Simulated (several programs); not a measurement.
**What each method gives for CsI (Fm-3m)**

CsI (Fm-3m) from a database of computed structures, relaxed with r2SCAN in the unnamed code, was computed with several methods. Space group Fm-3m (No. 225), cubic; a = 7.786 Å in the conventional setting, 58.99 Å³ an atom. Around Cs lie 6 I at 3.89 Å; around I lie 6 Cs at 3.89 Å. Calculated for a static, non-magnetic cell.

```cif
data_structure
_symmetry_space_group_name_H-M 'Fm-3m'
_symmetry_Int_Tables_number 225
_cell_length_a 7.7855
_cell_length_b 7.7855
_cell_length_c 7.7855
_cell_angle_alpha 90.000
_cell_angle_beta 90.000
_cell_angle_gamma 90.000
_cell_volume 471.92
loop_
_atom_site_label
_atom_site_type_symbol
_atom_site_symmetry_multiplicity
_atom_site_Wyckoff_symbol
_atom_site_fract_x
_atom_site_fract_y
_atom_site_fract_z
_atom_site_occupancy
Cs1 Cs 4 a 0.00000 0.00000 0.00000 1
I1 I 4 b 0.50000 0.00000 0.00000 1
```

Gaps and times are for a single point on this cell; volume and bulk modulus come from each method's own relaxation or energy curve at fixed shape. Times are rough, from shared hosts (AMD EPYC 7R13 Processor; Arm Neoverse N1; Arm Neoverse V1), and each method has its own mesh and cell size. A star marks a curve whose lowest point is an end point. PM6 (MOPAC), PM7 (MOPAC), GFN2-xTB (tblite) treat a cluster of cells at its zone centre, which samples few k points: where these miss a band edge, the gap comes out too large for that reason alone. Gaps from k meshes are read at a limited set of points (mesh, symmetry points, PBE's band edges), so each method's own least gap may be somewhat smaller. Force fields have no electrons; where one was fitted to this phase, its volume and modulus reflect the fit. xTB and the PM methods were fitted mostly to molecules, and can miss a solid's gap by electronvolts. Minimal bases can be far off for gaps. Times of the plane-wave rungs are withheld (a dash), since they come from other jobs, hosts and meshes; the meshes of hybrids and Hartree-Fock don't converge their gaps to the digits shown. GLLB-SC's gap includes the derivative discontinuity. G0W0 is at finite bands, cutoff and mesh. d marks a direct gap, i an indirect one (no mark: not told apart), a dash a value that wasn't computed or didn't pass its checks.

```tsv
method	kind	gap (eV)	own volume (Å³/atom)	bulk modulus (GPa)	atoms computed	processor time
PBEsol	semilocal	–	55.70	–	2	–
ffield.eim (LAMMPS)	force field	–	–	–	2	–
PM7 (MOPAC)	semi-empirical	9.52	–	–	cluster	–
PM6 (MOPAC)	semi-empirical	9.53	–	–	cluster	–
light PBE (260 eV, its own mesh)	light plane-wave	3.90 d	–	–	2	0.93 s
GFN2-xTB (tblite)	tight binding	6.18	–	–	cluster	–
LDA	semilocal	3.56 d	51.87	–	2	–
PBE	semilocal	3.93 d	60.58	8	2	–
PBE/SZV (CP2K)	small basis	3.18 d	64.41*	–	2	–
r2SCAN	semilocal	4.48 d	58.99	10	2	–
PBE+SOC	semilocal	3.61 d	–	–	2	–
GLLB-SC (GPAW)	model potential	7.56	–	–	2	–
PBE/DZVP (CP2K)	small basis	3.89 d	60.81	9	2	–
PBE/single zeta (GPAW)	small basis	3.85 d	–	–	2	–
Hartree-Fock	exact exchange	10.56 d	–	–	2	–
G0W0@r2SCAN (300 eV screening cutoff)	many-body	6.40	–	–	2	–
G0W0@PBE0 (220 eV screening cutoff)	many-body	6.77	–	–	2	–
G0W0@HSE06 (220 eV screening cutoff)	many-body	6.54	–	–	2	–
DDH-PBE0	hybrid	6.37 d	–	–	2	–
HSE06	hybrid	4.89 d	59.70	–	2	–
PBE0	hybrid	5.59 d	–	–	2	–
r2SCAN0	hybrid	5.85 d	–	–	2	–
G0W0@LDA (140 eV screening cutoff)	many-body	5.85	–	–	2	–
HSE06+SOC	hybrid	4.55 d	–	–	2	–
G0W0@PBE (220 eV screening cutoff)	many-body	6.09	–	–	2	–
```

Against HSE06 (4.89 eV) the nearest gap at the points sampled is that of HSE06+SOC (-0.34 eV) and the farthest that of Hartree-Fock (+5.67 eV). HSE06 is only a yardstick of convenience: for gaps this wide it usually falls short of measured ones, so a larger value can be the better one.

Volumes against r2SCAN's: PBEsol -5.6 %, LDA -12.1 %, PBE +2.7 %, PBE/DZVP (CP2K) +3.1 %, HSE06 +1.2 %.

Runs without a result: GFN1-xTB (tblite) (single point).

Only the rows marked +SOC include spin-orbit coupling.
